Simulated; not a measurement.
# CaSi2: a relaxation

The task: find the equilibrium cell of CaSi2.

Program: an electronic-structure code. Level of theory: DFT LDA, scalar-relativistic, plane waves, PAW. These are calculated values, not measurements.

1 further run of the same task is left out (set aside as unsound or not needed).

**1. Starting point**

Symmetry: P-3m1, No. 164, trigonal system. The conventional cell has a = 3.850 Å, b = 3.850 Å, c = 5.200 Å, α = 90.00°, β = 90.00°, γ = 120.00°. Ca (site symmetry -3m) has 6 Si at 3.04 Å as nearest neighbours. Around Si (site symmetry 3m) lie 3 Si at 2.45 Å and 3 Ca at 3.04 Å.

Coordinates:

```cif
data_structure
_symmetry_space_group_name_H-M 'P-3m1'
_symmetry_Int_Tables_number 164
_cell_length_a 3.8500
_cell_length_b 3.8500
_cell_length_c 5.2000
_cell_angle_alpha 90.000
_cell_angle_beta 90.000
_cell_angle_gamma 120.000
_cell_volume 66.75
loop_
_atom_site_label
_atom_site_type_symbol
_atom_site_symmetry_multiplicity
_atom_site_Wyckoff_symbol
_atom_site_fract_x
_atom_site_fract_y
_atom_site_fract_z
_atom_site_occupancy
Ca1 Ca 1 a 0.00000 0.00000 0.00000 1
Si1 Si 2 d 0.33333 0.66667 0.40000 1
```

Source of the structure: the Crystallography Open Database.

**2. Probe: one point at the start**

Contents of input.yaml:

```yaml
crystal:
  lattice:
    - [3.8500009506, 0.0, 0.0]
    - [-1.9250004753, 3.3341986279, 0.0]
    - [0.0, 0.0, 5.2]
  atoms:
    - { symbol: Ca, position: [0.0, 0.0, 0.0] }
    - { symbol: Si, position: [0.3333333333, 0.6666666667, 0.4] }
    - { symbol: Si, position: [0.6666666667, 0.3333333333, 0.6] }
basis:
  ecutwfc: 420
kpoints:
  mp_grid: { grid: [6, 6, 4] }
hamiltonian:
  xc: lda
scf:
  occupations: { method: gaussian, width: 0.1 }
output:
  forces: true
  stress: true
  eigenvalues: true
```

Log (excerpt; [...] marks lines left out):

```text
Warning: RAYON_NUM_THREADS=1 ignored (pool sized by the plan → 1); use --threads N
[...]
Pseudopotentials: kind: paw
Pseudopotential: Ca, paw, valence charge 10, recommended cutoff 420 eV (normal), Ca.paw
Pseudopotential: Si, paw, valence charge 4, recommended cutoff 420 eV (normal), Si.paw
Functional definition: SPW92
[...]
Crystal: 3 atoms, lattice volume = 66.751 Å³
Basis set: ecut = 420 eV, 1301 PW (Γ)
Bands: 13, of which v1, the nominal top of the filled ones, is band 9 counted from 1 (8 counted from 0)
Symmetry: 12 space group operations
Space group: P-3m1 (ITA 164), of the structure as read, at distance tolerance 4.1e-5 Å
k-points: 24 of 144
[...]
SCF iter   1: F=—  HF=-2991.029362 eV  |F-HF|=—  |Δ(HF+E_count)|=         —  Δρ=5.56e-3  dr2=1.66e-2  ethr=1.77e-3  ⟨swp⟩=7.0  Hψ=2226  notcnv=0
[...]
SCF iter   6: F=-2991.026125 eV  HF=-2991.026125 eV  |F-HF|=1.11e-9  |Δ(HF+E_count)|=   9.26e-8  Δρ=3.74e-6  dr2=4.62e-9  ethr=5.56e-10  ⟨swp⟩=5.5  Hψ=1522  notcnv=0
[...]
SCF converged after 6 iterations
Free energy (F): -2991.026125 eV
[...]
E sigma→0 (E₀):  -2991.024890 eV
Entropy (-TS):   -0.002469 eV (-0.823 meV/atom)
Fermi energy:    7.430453 eV
[...]
--- Forces (eV/Å), atoms counted from 1 ---
  atom   1  Ca     0.00000000     0.00000000     0.00000000
  atom   2  Si     0.00000000     0.00000000     0.82038825
  atom   3  Si    -0.00000000    -0.00000000    -0.82038825
[...]
--- Stress (GPa, compression-positive) ---
       -3.362110      -0.000000      -0.000000
       -0.000000      -3.362110       0.000000
       -0.000000       0.000000      -7.420901
  P = ⅓ Tr σ = -4.7150 GPa (-47.150 kbar)
--- Band table (eV; the first three rows and the last of 24) ---
  k-point 0: bands = ["-33.6326", "-14.9756", "-14.8174", "-14.8174", "-3.7921", "2.9159", "4.9037", "6.5000", "6.5000", "9.2796", "9.9376", "9.9376", "10.3541"]
[...]
```

Wall time 0.83 s (1 thread of an x86-64 CPU, shared host); peak memory 0.35 GiB.

Read-out: pressure -4.7 GPa, largest force 0.82 eV/Å, gap on this mesh none (metal). With stress or forces this large, a rough relaxation on a coarse mesh goes ahead of the careful one.

**3. Coarse relaxation**

input.yaml, as its differences from that of step 2:

```diff
@@ -21 +21,6 @@
   eigenvalues: true
+relax:
+  adjacent_minimum: "off"
+  f_tol: 0.05
+  max_steps: 80
+  cell: { stress_tol: 0.5 }
```

Log:

```text
Warning: RAYON_NUM_THREADS=1 ignored (pool sized by the plan → 1); use --threads N
Engine: dft, x86_64-unknown-linux-gnu
[... 4 set-up lines as earlier in the session ...]
  exchange = slater_x
  correlation = pw_c
Crystal: 3 atoms, lattice volume = 66.751 Å³
Basis set: ecut = 420 eV, 1301 PW (Γ)
Bands: 13, of which v1, the nominal top of the filled ones, is band 9 counted from 1 (8 counted from 0)
[... 2 set-up lines as earlier in the session ...]
k-points: 24 of 144
Non-local potential: Ca, projectors of the file, l = 0: 3, l = 1: 2, l = 2: 2
Non-local potential: Si, projectors of the file, l = 0: 2, l = 1: 2, l = 2: 2
PAW form: soft (Blöchl's): semilocal exchange-correlation on the pseudo side does not see the compensation charge
PAW frozen core: Ca, regenerated for the run's functional, and the local potential with it (the file was generated under x = pbe(κ = 0.804, μ = 0.2195149727645171), c = pbe(β = 0.06672455060314922))
PAW frozen core: Si, regenerated for the run's functional, and the local potential with it (the file was generated under x = pbe(κ = 0.804, μ = 0.2195149727645171), c = pbe(β = 0.06672455060314922))
PAW one-centre angular grid: Ca, 110 points (default); XC on 64 Gauss nodes
PAW one-centre angular grid: Si, 110 points (default); XC on 64 Gauss nodes
Initial density: superposition of atomic densities (neutral atoms: chi_scale 0, normalization atom), corrected by the library's trained network
Initial wavefunctions: pseudopotential atomic-orbital guess
Functional: x = slater, c = lda
SCF iter   1: F=—  HF=-2991.029362 eV  |F-HF|=—  |Δ(HF+E_count)|=         —  Δρ=5.56e-3  dr2=1.66e-2  ethr=1.77e-3  ⟨swp⟩=7.0  Hψ=2226  notcnv=0
preconditioner: auto → none  [insulator: Δε(μ)=0.313 eV  Ē_g=6.472 eV  σ=0.100 eV  W_gap=0.59  n_scr=8 (ndim 8)  ℏωp=14.4 eV  f_vac=0.000  D(μ)=0.48/eV (n_scr^D=0)  ε∞_Penn≈5.9]
SCF iter   2: F=—  HF=-2991.026451 eV  |F-HF|=—  |Δ(HF+E_count)|=   2.91e-3  Δρ=2.58e-3  dr2=2.76e-3  ethr=9.20e-5  ⟨swp⟩=1.7  Hψ=554  notcnv=0
SCF iter   3: F=—  HF=-2991.026337 eV  |F-HF|=—  |Δ(HF+E_count)|=   1.14e-4  Δρ=7.69e-4  dr2=8.38e-4  ethr=1.53e-5  ⟨swp⟩=2.2  Hψ=414  notcnv=0
SCF iter   4: F=—  HF=-2991.026130 eV  |F-HF|=—  |Δ(HF+E_count)|=   2.07e-4  Δρ=1.30e-4  dr2=2.17e-5  ethr=4.66e-6  ⟨swp⟩=2.0  Hψ=396  notcnv=0
SCF iter   5: F=—  HF=-2991.026125 eV  |F-HF|=—  |Δ(HF+E_count)|=   4.85e-6  Δρ=3.11e-5  dr2=2.92e-7  ethr=1.20e-7  ⟨swp⟩=2.0  Hψ=414  notcnv=0
SCF iter   6: F=-2991.026125 eV  HF=-2991.026125 eV  |F-HF|=1.11e-9  |Δ(HF+E_count)|=   9.26e-8  Δρ=3.74e-6  dr2=4.62e-9  ethr=5.56e-10  ⟨swp⟩=5.5  Hψ=1514  notcnv=0
SCF 1 converged in 6 iterations: F = -2991.026125 eV  dr2 = 4.62e-9
relax step   1: F+E_penalty+E_count = -2991.02612479 eV  Δ(F+E_penalty+E_count) = +0.000e0 eV  max|allowed force component| = 8.204e-1 eV/Å  Δτ_max = 0.0000 Å  P = -4.715 GPa  Ω = 66.751 Å³  (6 SCF iters, dr2 threshold 1.00e-7 eV, accepted)
Crystal: 3 atoms, lattice volume = 63.563 Å³
Basis set: ecut = 420 eV, 1241 PW (Γ)
Initial density: handed on by an earlier stage of this run
Initial wavefunctions: those handed on with the density
iter 1 solved again at ethr=7.30e-5 eV; its pass at ethr=3.10e-3 eV (dr2=1.31e-2 eV) is discarded
SCF iter   1: F=—  HF=-2991.185023 eV  |F-HF|=—  |Δ(HF+E_count)|=         —  Δρ=3.15e-3  dr2=1.32e-2  ethr=7.30e-5  ⟨swp⟩=2.0  Hψ=2457  notcnv=0
preconditioner: auto → none  [insulator: Δε(μ)=0.314 eV  Ē_g=6.790 eV  σ=0.100 eV  W_gap=0.64  n_scr=8 (ndim 8)  ℏωp=14.7 eV  f_vac=0.000  D(μ)=0.88/eV (n_scr^D=2)  ε∞_Penn≈5.7]
SCF iter   2: F=—  HF=-2991.181960 eV  |F-HF|=—  |Δ(HF+E_count)|=   3.06e-3  Δρ=1.71e-3  dr2=2.73e-3  ethr=7.30e-5  ⟨swp⟩=2.0  Hψ=495  notcnv=0
SCF iter   3: F=—  HF=-2991.181259 eV  |F-HF|=—  |Δ(HF+E_count)|=   7.01e-4  Δρ=8.26e-4  dr2=3.07e-4  ethr=1.52e-5  ⟨swp⟩=2.0  Hψ=402  notcnv=0
SCF iter   4: F=—  HF=-2991.181208 eV  |F-HF|=—  |Δ(HF+E_count)|=   5.13e-5  Δρ=1.50e-4  dr2=9.48e-6  ethr=1.71e-6  ⟨swp⟩=1.5  Hψ=347  notcnv=0
SCF iter   5: F=—  HF=-2991.181207 eV  |F-HF|=—  |Δ(HF+E_count)|=   1.35e-6  Δρ=2.63e-5  dr2=1.80e-7  ethr=1.67e-9  ⟨swp⟩=4.1  Hψ=1746  notcnv=0
SCF iter   6: F=-2991.181207 eV  HF=-2991.181207 eV  |F-HF|=2.53e-10  |Δ(HF+E_count)|=   2.93e-8  Δρ=3.98e-6  dr2=5.17e-9  ethr=1.00e-9  ⟨swp⟩=2.0  Hψ=1128  notcnv=0
SCF 2 converged in 6 iterations: F = -2991.181207 eV  dr2 = 5.17e-9
relax step   2: F+E_penalty+E_count = -2991.18120664 eV  Δ(F+E_penalty+E_count) = -1.551e-1 eV  max|allowed force component| = 2.364e-1 eV/Å  Δτ_max = 0.0478 Å  P = -2.543 GPa  Ω = 63.563 Å³  energy of the carried Pulay correction = +4.840e-4 eV  (6 SCF iters, dr2 threshold 3.00e-7 eV, accepted)
Crystal: 3 atoms, lattice volume = 59.425 Å³
Basis set: ecut = 420 eV, 1143 PW (Γ)
iter 1 solved again at ethr=5.06e-5 eV; its pass at ethr=3.10e-3 eV (dr2=9.11e-3 eV) is discarded
SCF iter   1: F=—  HF=-2991.212512 eV  |F-HF|=—  |Δ(HF+E_count)|=         —  Δρ=2.41e-3  dr2=9.14e-3  ethr=5.06e-5  ⟨swp⟩=1.8  Hψ=2390  notcnv=0
preconditioner: auto → none  [metal: Δε(μ)=0.090 eV  Ē_g=7.042 eV  σ=0.100 eV  W_gap=0.47  n_scr=8 (ndim 8)  ℏωp=15.2 eV  f_vac=0.000  D(μ)=1.24/eV (n_scr^D=8)]
SCF iter   2: F=—  HF=-2991.210054 eV  |F-HF|=—  |Δ(HF+E_count)|=   2.46e-3  Δρ=1.39e-3  dr2=1.87e-3  ethr=5.06e-5  ⟨swp⟩=2.7  Hψ=571  notcnv=0
SCF iter   3: F=—  HF=-2991.209508 eV  |F-HF|=—  |Δ(HF+E_count)|=   5.47e-4  Δρ=6.28e-4  dr2=1.56e-4  ethr=1.04e-5  ⟨swp⟩=2.0  Hψ=404  notcnv=0
SCF iter   4: F=—  HF=-2991.209456 eV  |F-HF|=—  |Δ(HF+E_count)|=   5.23e-5  Δρ=6.56e-5  dr2=1.52e-6  ethr=8.67e-7  ⟨swp⟩=2.1  Hψ=505  notcnv=0
SCF iter   5: F=-2991.209455 eV  HF=-2991.209455 eV  |F-HF|=6.59e-9  |Δ(HF+E_count)|=   1.98e-7  Δρ=1.62e-5  dr2=5.19e-8  ethr=1.67e-9  ⟨swp⟩=5.5  Hψ=1579  notcnv=0
SCF 3 converged in 5 iterations: F = -2991.209455 eV  dr2 = 5.19e-8
relax step   3: F+E_penalty+E_count = -2991.20945537 eV  Δ(F+E_penalty+E_count) = -2.825e-2 eV  max|allowed force component| = 2.080e-1 eV/Å  Δτ_max = 0.0044 Å  P = +1.489 GPa  Ω = 59.425 Å³  energy of the carried Pulay correction = +1.149e-3 eV  (5 SCF iters, dr2 threshold 3.00e-7 eV, accepted)
Crystal: 3 atoms, lattice volume = 60.289 Å³
iter 1 solved again at ethr=1.61e-5 eV; its pass at ethr=3.10e-3 eV (dr2=2.89e-3 eV) is discarded
SCF iter   1: F=—  HF=-2991.226922 eV  |F-HF|=—  |Δ(HF+E_count)|=         —  Δρ=1.61e-3  dr2=2.76e-3  ethr=1.61e-5  ⟨swp⟩=2.0  Hψ=2245  notcnv=0
preconditioner: auto → none  [metal: Δε(μ)=0.043 eV  Ē_g=7.097 eV  σ=0.100 eV  W_gap=0.24  n_scr=8 (ndim 8)  ℏωp=15.1 eV  f_vac=0.000  D(μ)=1.30/eV (n_scr^D=8)]
SCF iter   2: F=—  HF=-2991.226184 eV  |F-HF|=—  |Δ(HF+E_count)|=   7.38e-4  Δρ=6.06e-4  dr2=2.69e-4  ethr=1.53e-5  ⟨swp⟩=2.1  Hψ=396  notcnv=0
SCF iter   3: F=—  HF=-2991.226136 eV  |F-HF|=—  |Δ(HF+E_count)|=   4.78e-5  Δρ=2.59e-4  dr2=4.91e-5  ethr=1.49e-6  ⟨swp⟩=2.0  Hψ=405  notcnv=0
SCF iter   4: F=—  HF=-2991.226127 eV  |F-HF|=—  |Δ(HF+E_count)|=   9.34e-6  Δρ=7.45e-5  dr2=2.78e-6  ethr=2.73e-7  ⟨swp⟩=2.4  Hψ=435  notcnv=0
SCF iter   5: F=-2991.226127 eV  HF=-2991.226127 eV  |F-HF|=4.98e-9  |Δ(HF+E_count)|=   1.70e-7  Δρ=1.08e-5  dr2=4.76e-8  ethr=1.67e-9  ⟨swp⟩=5.2  Hψ=1551  notcnv=0
SCF 4 converged in 5 iterations: F = -2991.226127 eV  dr2 = 4.76e-8
relax step   4: F+E_penalty+E_count = -2991.22612684 eV  Δ(F+E_penalty+E_count) = -1.667e-2 eV  max|allowed force component| = 1.350e-1 eV/Å  Δτ_max = 0.0221 Å  P = +0.044 GPa  Ω = 60.289 Å³  energy of the carried Pulay correction = +1.006e-3 eV  (5 SCF iters, dr2 threshold 3.00e-7 eV, accepted)
Crystal: 3 atoms, lattice volume = 60.177 Å³
Basis set: ecut = 420 eV, 1179 PW (Γ)
iter 1 solved again at ethr=7.68e-5 eV; its pass at ethr=3.10e-3 eV (dr2=1.38e-2 eV) is discarded
SCF iter   1: F=—  HF=-2991.233320 eV  |F-HF|=—  |Δ(HF+E_count)|=         —  Δρ=4.07e-3  dr2=1.39e-2  ethr=7.68e-5  ⟨swp⟩=1.0  Hψ=2379  notcnv=0
preconditioner: auto → none  [metal: Δε(μ)=0.057 eV  Ē_g=7.172 eV  σ=0.100 eV  W_gap=0.30  n_scr=8 (ndim 8)  ℏωp=15.1 eV  f_vac=0.000  D(μ)=0.61/eV (n_scr^D=0)]
SCF iter   2: F=—  HF=-2991.229715 eV  |F-HF|=—  |Δ(HF+E_count)|=   3.61e-3  Δρ=1.64e-3  dr2=1.49e-3  ethr=7.68e-5  ⟨swp⟩=2.0  Hψ=489  notcnv=0
SCF iter   3: F=—  HF=-2991.229473 eV  |F-HF|=—  |Δ(HF+E_count)|=   2.42e-4  Δρ=6.55e-4  dr2=2.33e-4  ethr=8.26e-6  ⟨swp⟩=2.8  Hψ=514  notcnv=0
SCF iter   4: F=—  HF=-2991.229451 eV  |F-HF|=—  |Δ(HF+E_count)|=   2.22e-5  Δρ=1.38e-4  dr2=7.26e-6  ethr=1.30e-6  ⟨swp⟩=2.1  Hψ=386  notcnv=0
SCF iter   5: F=-2991.229452 eV  HF=-2991.229452 eV  |F-HF|=6.22e-9  |Δ(HF+E_count)|=   1.03e-6  Δρ=1.39e-5  dr2=8.80e-8  ethr=1.67e-9  ⟨swp⟩=3.6  Hψ=1434  notcnv=0
SCF 5 converged in 5 iterations: F = -2991.229452 eV  dr2 = 8.80e-8
relax step   5: F+E_penalty+E_count = -2991.22945176 eV  Δ(F+E_penalty+E_count) = -3.325e-3 eV  max|allowed force component| = 6.693e-2 eV/Å  Δτ_max = 0.0599 Å  P = -1.610 GPa  Ω = 60.177 Å³  energy of the carried Pulay correction = +1.025e-3 eV  (5 SCF iters, dr2 threshold 3.00e-7 eV, accepted)
Crystal: 3 atoms, lattice volume = 59.884 Å³
iter 1 solved again at ethr=2.11e-5 eV; its pass at ethr=3.10e-3 eV (dr2=3.79e-3 eV) is discarded
SCF iter   1: F=—  HF=-2991.243400 eV  |F-HF|=—  |Δ(HF+E_count)|=         —  Δρ=2.09e-3  dr2=3.87e-3  ethr=2.11e-5  ⟨swp⟩=1.8  Hψ=2470  notcnv=0
preconditioner: auto → none  [insulator: Δε(μ)=0.210 eV  Ē_g=7.201 eV  σ=0.100 eV  W_gap=0.86  n_scr=8 (ndim 8)  ℏωp=15.2 eV  f_vac=0.000  D(μ)=0.34/eV (n_scr^D=0)  ε∞_Penn≈5.4]
SCF iter   2: F=—  HF=-2991.242342 eV  |F-HF|=—  |Δ(HF+E_count)|=   1.06e-3  Δρ=8.19e-4  dr2=4.31e-4  ethr=2.11e-5  ⟨swp⟩=2.1  Hψ=413  notcnv=0
SCF iter   3: F=—  HF=-2991.242254 eV  |F-HF|=—  |Δ(HF+E_count)|=   8.72e-5  Δρ=3.47e-4  dr2=6.71e-5  ethr=2.39e-6  ⟨swp⟩=2.7  Hψ=507  notcnv=0
SCF iter   4: F=—  HF=-2991.242245 eV  |F-HF|=—  |Δ(HF+E_count)|=   9.59e-6  Δρ=7.23e-5  dr2=1.99e-6  ethr=3.73e-7  ⟨swp⟩=2.0  Hψ=387  notcnv=0
SCF iter   5: F=-2991.242245 eV  HF=-2991.242245 eV  |F-HF|=7.02e-10  |Δ(HF+E_count)|=   3.03e-7  Δρ=5.30e-6  dr2=1.17e-8  ethr=1.67e-9  ⟨swp⟩=5.7  Hψ=1555  notcnv=0
SCF 6 converged in 5 iterations: F = -2991.242245 eV  dr2 = 1.17e-8
relax step   6: F+E_penalty+E_count = -2991.24224508 eV  Δ(F+E_penalty+E_count) = -1.279e-2 eV  max|allowed force component| = 2.332e-2 eV/Å  Δτ_max = 0.0268 Å  P = -0.332 GPa  Ω = 59.884 Å³  energy of the carried Pulay correction = +1.073e-3 eV  (5 SCF iters, dr2 threshold 3.00e-7 eV, accepted)
Crystal: 3 atoms, lattice volume = 59.604 Å³
iter 1 solved again at ethr=9.81e-7 eV; its pass at ethr=3.10e-3 eV (dr2=1.77e-4 eV) is discarded
SCF iter   1: F=—  HF=-2991.243156 eV  |F-HF|=—  |Δ(HF+E_count)|=         —  Δρ=3.96e-4  dr2=1.66e-4  ethr=9.81e-7  ⟨swp⟩=2.0  Hψ=2283  notcnv=0
preconditioner: auto → none  [insulator: Δε(μ)=0.237 eV  Ē_g=7.202 eV  σ=0.100 eV  W_gap=0.91  n_scr=8 (ndim 8)  ℏωp=15.2 eV  f_vac=0.000  D(μ)=0.26/eV (n_scr^D=0)  ε∞_Penn≈5.5]
SCF iter   2: F=—  HF=-2991.243109 eV  |F-HF|=—  |Δ(HF+E_count)|=   4.66e-5  Δρ=1.79e-4  dr2=1.96e-5  ethr=9.23e-7  ⟨swp⟩=2.2  Hψ=447  notcnv=0
SCF iter   3: F=—  HF=-2991.243105 eV  |F-HF|=—  |Δ(HF+E_count)|=   4.70e-6  Δρ=7.93e-5  dr2=2.81e-6  ethr=1.09e-7  ⟨swp⟩=2.5  Hψ=491  notcnv=0
SCF iter   4: F=—  HF=-2991.243104 eV  |F-HF|=—  |Δ(HF+E_count)|=   2.28e-7  Δρ=3.00e-5  dr2=4.00e-7  ethr=1.56e-8  ⟨swp⟩=1.0  Hψ=312  notcnv=0
SCF iter   5: F=-2991.243104 eV  HF=-2991.243104 eV  |F-HF|=1.15e-9  |Δ(HF+E_count)|=   3.72e-8  Δρ=5.26e-6  dr2=1.12e-8  ethr=1.67e-9  ⟨swp⟩=4.1  Hψ=1079  notcnv=0
SCF 7 converged in 5 iterations: F = -2991.243104 eV  dr2 = 1.12e-8
relax step   7: F+E_penalty+E_count = -2991.24310432 eV  Δ(F+E_penalty+E_count) = -8.592e-4 eV  max|allowed force component| = 1.391e-3 eV/Å  Δτ_max = 0.0054 Å  P = -0.166 GPa  Ω = 59.604 Å³  energy of the carried Pulay correction = +1.119e-3 eV  (5 SCF iters, dr2 threshold 3.00e-7 eV, accepted)
Initial wavefunctions: pseudopotential atomic-orbital guess (no wavefunctions were taken with the density)
iter 1 solved again at ethr=1.66e-7 eV; its pass at ethr=3.10e-3 eV (dr2=2.98e-5 eV) is discarded
SCF iter   1: F=—  HF=-2991.242753 eV  |F-HF|=—  |Δ(HF+E_count)|=         —  Δρ=6.28e-5  dr2=2.20e-7  ethr=1.66e-7  ⟨swp⟩=3.1  Hψ=2995  notcnv=0
preconditioner: auto → none  [insulator: Δε(μ)=0.239 eV  Ē_g=7.207 eV  σ=0.100 eV  W_gap=0.91  n_scr=8 (ndim 8)  ℏωp=15.2 eV  f_vac=0.000  D(μ)=0.26/eV (n_scr^D=0)  ε∞_Penn≈5.5]
SCF iter   2: F=—  HF=-2991.242752 eV  |F-HF|=—  |Δ(HF+E_count)|=   4.76e-7  Δρ=3.10e-5  dr2=5.11e-8  ethr=1.22e-9  ⟨swp⟩=2.1  Hψ=489  notcnv=0
SCF iter   3: F=—  HF=-2991.242752 eV  |F-HF|=—  |Δ(HF+E_count)|=   1.67e-7  Δρ=2.24e-6  dr2=5.49e-9  ethr=2.84e-10  ⟨swp⟩=2.6  Hψ=466  notcnv=0
SCF iter   4: F=-2991.242752 eV  HF=-2991.242752 eV  |F-HF|=3.32e-11  |Δ(HF+E_count)|=   1.50e-9  Δρ=6.75e-7  dr2=7.18e-11  ethr=1.67e-11  ⟨swp⟩=4.9  Hψ=1310  notcnv=0
SCF 8 converged in 4 iterations: F = -2991.242752 eV  dr2 = 7.18e-11
relax step   8: F+E_penalty+E_count = -2991.24275240 eV  Δ(F+E_penalty+E_count) = +3.519e-4 eV  max|allowed force component| = 1.338e-3 eV/Å  Δτ_max = 0.0000 Å  P = -0.173 GPa  Ω = 59.604 Å³  stress off target by 1.84e-1 GPa  SCF on the basis re-selected at this cell (its energy is not comparable with the rows above)  (4 SCF iters)
basis re-selected at this cell: Δ(F+E_penalty+E_count) = +3.519e-4 eV, ΔP = -0.008 GPa vs the last step (what re-selecting the basis moved, of the pressure what is left beyond the Pulay correction that the steps carried, after the strain that the cell walked since its last selection, with what the two solves' SCF thresholds leave and, on support functions, any second-order correction that the steps lacked; it is no measure of the basis error at this ecutwfc). The dense FFT grid was sized anew with the basis: this SCF ran on 27×27×32 points, the steps before it on 27×27×36, so part of this shift can come from that change (see relax.cell in the input reference). This SCF's stress stands 1.84e-1 GPa from its target on what of the cell is left free (relax.cell.stress_tol is 5.00e-1 GPa) and its largest allowed force component is 1.34e-3 eV/Å (relax.f_tol is 5.00e-2 eV/Å): within both
SCF converged after 4 iterations
Free energy (F): -2991.242752 eV
Harris-Foulkes:  -2991.242752 eV  (|F-HF|=3.32e-11)
Internal energy: -2991.241477 eV  (E = F + TS)
E sigma→0 (E₀):  -2991.242115 eV
Entropy (-TS):   -0.001275 eV (-0.425 meV/atom)
Fermi energy:    8.426960 eV
--- Per-component energies (eV) ---
  E_band       = -107.603397
  E_kinetic    = 361.725583
  E_local      = -778.606859  (includes V_loc(G=0)·N_el)
  E_nonlocal   = 121.344733
  E_hartree    = 263.112060
  E_xc         = -246.680955
  E_vxc        = -266.648664  (∫ρ·V_xc dr)
  E_paw        = -1788.482723  (= ΣΔE_a)
  E_vpaw       = -71.642356  (= ΣTr[D̂ρ^β])
  E_aug_tail   = 0.000006  (compensation charges beyond the density's cutoff)
  E_ewald      = -924.105149
  E_core_change = 0.451827  (= ΣΔE_core)
  E_smearing   = -0.001275  (= −TS)
  E_closure    = 0.000000  (closes the sum)
  Σ components = -2991.242752   (vs F -2991.242752, Δ=0.00e0)
--- Forces (eV/Å), atoms counted from 1 ---
  atom   1  Ca     0.00000000     0.00000000     0.00000000
  atom   2  Si    -0.00000000    -0.00000000     0.00133772
  atom   3  Si     0.00000000     0.00000000    -0.00133772
  max |Σ_I F_I| component: 9.25e-18 eV/Å
--- Stress (GPa, compression-positive) ---
       -0.183776       0.000000      -0.000000
       -0.000000      -0.183776       0.000000
       -0.000000       0.000000      -0.152825
  P = ⅓ Tr σ = -0.1735 GPa (-1.735 kbar)
--- Band table (eV; the first three rows and the last of 24) ---
  k-point 0: bands = ["-31.9340", "-13.3329", "-13.1521", "-13.1521", "-3.3364", "4.9515", "6.5438", "6.5438", "6.9093", "9.3640", "10.4061", "10.4061", "11.8887"]
  k-point 1: bands = ["-31.9335", "-13.3550", "-13.1510", "-13.1510", "-3.1087", "3.4688", "6.7269", "6.7269", "8.7740", "9.5582", "9.5582", "9.5895", "11.4441"]
  k-point 2: bands = ["-31.9330", "-13.3770", "-13.1499", "-13.1499", "-2.8474", "2.5563", "6.9557", "6.9557", "9.0590", "9.0590", "9.7281", "10.7741", "10.7741"]
  k-point 23: bands = ["-31.9192", "-13.3271", "-13.2535", "-13.2535", "0.0721", "0.0721", "3.5521", "5.9492", "5.9492", "9.5919", "11.9873", "11.9873", "12.8586"]
--- Relaxed structure (7 steps of the walk, 7 accepted, 1 SCFs on fresh bases) ---
  F+E_penalty+E_count = -2991.24275240 eV   max|allowed force component| = 1.338e-3 eV/Å   (the final SCF, on the basis selected at the relaxed cell)
  cell:  # Å, volume = 59.6038 Å³
    - [3.8853004000489477, -9.748732805945007e-34, -1.6249751755410185e-17]
    - [-1.9426502000244739, 3.364768847776231, 8.124875877705096e-18]
    - [-2.194771123728489e-17, 9.916484525760687e-33, 4.559260608464003]
  atoms:
    - { symbol: Ca, position: [1.197901164123012e-34, 5.615837865004461e-35, 2.2240044563805217e-19] }
    - { symbol: Si, position: [0.33333333333333326, 0.6666666666666665, 0.4217070432237368] }
    - { symbol: Si, position: [0.6666666666666666, 0.33333333333333326, 0.5782929567762632] }
```

Wall time 6.3 s (1 thread of an x86-64 CPU, shared host); peak memory 0.38 GiB.

Relaxation path:

```
step  energy from step 1 (eV/cell)  largest force component (eV/Å)  pressure (GPa)  volume (Å³)
   1                        0.0000                          0.8204           -4.72        66.75
   2                       -0.1551                          0.2364           -2.54        63.56
   3                       -0.1833                          0.2080            1.49        59.42
   4                       -0.2000                          0.1350            0.04        60.29
   5                       -0.2033                          0.0669           -1.61        60.18
   6                       -0.2161                          0.0233           -0.33        59.88
   7                       -0.2170                          0.0014           -0.17        59.60
   8                       -0.2166                          0.0013           -0.17        59.60
```

Step 1 is the start. Step 8 repeats the geometry before it on a plane-wave basis chosen anew for that cell, so its energy need not be comparable with the rows above.

|  | before | after | change |
| --- | --- | --- | --- |
| a (Å) | 3.850 | 3.885 | +0.9 % |
| b (Å) | 3.850 | 3.885 | +0.9 % |
| c (Å) | 5.200 | 4.559 | -12.3 % |
| volume (Å³/atom) | 22.25 | 19.87 | -10.7 % |
| shortest distance (Å) | 2.454 | 2.354 | -4.1 % |
| space group (0.01 Å) | P-3m1 | P-3m1 | same |

Forces and stress were held to the start's 12 operations: a distortion of lower symmetry was not tested.

(Part 1 of 2 ends here.)
